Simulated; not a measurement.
**Calculated field gradients at the nuclei for CaMgAsO4F**

The cell is a computed structure from the Materials Project (it need not be an observed phase).

```
Ca Mg As O F
1.0
     3.39974   -4.52734    0.00000
     3.39974    4.52734    0.00000
    -2.87514    0.00000    6.60838
Ca Mg As O F
2 2 2 8 2
Direct
  0.16461 0.82976 0.24243
  0.82976 0.16461 0.74243
  0.49702 0.49535 0.00047
  0.49535 0.49702 0.50047
  0.17616 0.81811 0.74938
  0.81811 0.17616 0.24938
  0.75621 0.87795 0.07812
  0.39708 0.82545 0.62027
  0.16916 0.59720 0.87919
  0.23535 0.11407 0.92280
  0.82545 0.39708 0.12027
  0.59720 0.16916 0.37919
  0.87795 0.75621 0.57812
  0.11407 0.23535 0.42280
  0.57708 0.41243 0.74954
  0.41243 0.57708 0.24954
```

Atoms are numbered from 1 in the order listed; like atoms form one site, named after its first atom.

The numbers come from a DFT calculation (r2SCAN, plane waves and PAW, scalar-relativistic, 500 eV cutoff, Γ-centred 5×5×4 k-points, Fermi–Dirac smearing 0.02 eV).

C_Q = eQV_zz/h, which is 24.18 MHz for Q = 1 b and V_zz = 10²¹ V/m²; η = (V_xx − V_yy)/V_zz. ν_Q = 3|C_Q|/[2I(2I − 1)].

43Ca: I = 7/2, Q = -40.80 mb; ²⁵Mg: I = 5/2, Q = 199.4 mb; ⁷⁵As: I = 3/2, Q = 311.0 mb; ¹⁷O: I = 5/2, Q = -25.58 mb. Nuclear quadrupole moments: year-2017 set (Pyykkö).

```
site  atoms (order as listed)                                                           first shell  C_Q (MHz)     η  ν_Q (MHz)
  Ca                     1, 2                                     1 F at 2.27 Å, 6 O at 2.44–2.73 Å      -4.66  0.31      0.333
  Mg                     3, 4                                     2 F at 1.95 Å, 4 O at 2.10–2.15 Å      -4.92  0.61      0.738
  As                     5, 6                                                    4 O at 1.72–1.73 Å      -10.6  0.86       5.30
  O7                    7, 13  1 As at 1.72 Å, 1 Mg at 2.10 Å, angle 136°; also 2 Ca at 2.45–3.26 Å      -8.16  0.05       1.22
  O8                    8, 11              1 As at 1.73 Å, 1 Mg at 2.13 Å; also 2 Ca at 2.45–2.73 Å      -8.33  0.04       1.25
  O9                    9, 12              1 As at 1.73 Å, 1 Mg at 2.15 Å; also 2 Ca at 2.44–2.64 Å      -8.21  0.05       1.23
 O10                   10, 14  1 As at 1.72 Å, 1 Mg at 2.10 Å, angle 135°; also 2 Ca at 2.48–3.15 Å      -8.09  0.02       1.21
```

At O7, O8, O9 and O10 V_zz points along the shorter of its two bonds, to As (within 4°) in each case.

F has no stable isotope with a ground-state quadrupole moment in the table, so these sites are left out.

At this cell the r2SCAN pressure is -6 GPa, so with r2SCAN the cell would shrink if it were relaxed. The entry's cell may itself be off. The largest force is 0.9 eV/Å, so the atoms aren't at the calculated equilibrium and relaxing them would move these values.

The run took 2.2 min of wall time (2.2 min of CPU time) and 1.1 GiB at its peak, on 1 thread of Arm Neoverse V2 (aarch64; 8 cores open to the job, memory cap 2.5 GiB, no GPU), a shared host with a load of 0.2 a core.
